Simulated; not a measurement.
**BiO under changes of volume**

One of the cells (21.630 Å³/atom); the others are scaled copies at fixed shape and fractional positions:

```xyz
2
Lattice="1.9999 1.1546 3.1223 -1.9999 1.1546 3.1223 0.0000 -2.3093 3.1223" Properties=species:S:1:pos:R:3 pbc="T T T"
Bi    0.0000    0.0000    0.0681
O     0.0000    0.0000    2.5078
```

The cell comes from a database or a generator and needn't be the stable form of this composition.

| Item | Value |
| --- | --- |
| Program | unnamed code |
| Functional | r2SCAN |
| Potentials or basis | built-in PAW |
| Cutoff | 500 eV (not typed: the program's choice for these potentials) |
| k mesh | 8 × 8 × 8 |
| Occupations | fermi-dirac, width 0.05 eV |
| Spin | no spin polarisation |

| volume (Å³/atom) | energy over the lowest point (meV/atom) | pressure (GPa) | largest force (eV/Å) |
| --- | --- | --- | --- |
| 20.332 | 8.60 | 3.6 | 0.052 |
| 20.765 | 1.65 | 1.5 | 0.042 |
| 21.197 | 0.00 | -0.3 | 0.032 |
| 21.630 | 3.07 | -2.0 | 0.023 |
| 22.063 | 10.37 | -3.4 | 0.014 |
| 22.495 | ? | ? | ? |
| 22.928 | 35.90 | -5.9 | 0.001 |

**Question.** What does the run at 22.495 Å³/atom give?

**Answer.** Energy over the lowest point 21.44 meV/atom; pressure -4.8 GPa; largest force 0.007 eV/Å.

Worked out: A Birch-Murnaghan fit of order 3 (a polynomial in V^(-2/3)) to the other rows has its minimum at 21.12 Å³/atom with B0 = V·E''(V) = 87 GPa and B' = 4.5 at fixed shape and positions, which overstates the stiffness. It gives 21.43 meV/atom at 22.495 Å³/atom, against the run's 21.44, and -dE/dV = -4.8 GPa, against -4.8.

Energies are extrapolated to zero smearing.

Caveats: an odd number of electrons without spin polarisation forces a metal; a magnetic or distorted state may lie lower; the PAW data sets come from PBE, with cores solved anew for the run's functional, which leaves a small shift of forces and pressure.

Run times: 7 timed runs behind this (r2SCAN single point; inputs of 2 atoms) needed 7.9 to 12 s of wall time each (median 9.6 s), on 2 threads of Intel Xeon at 2.5 GHz (Skylake/Cascade Lake). Launch command: `dft run input.yaml --threads 2 --pin off --max-ram 5632MiB --backend cpu --events-out ev --progress --plain --runs-dir out`. The hosts were shared, and the program was a development build.
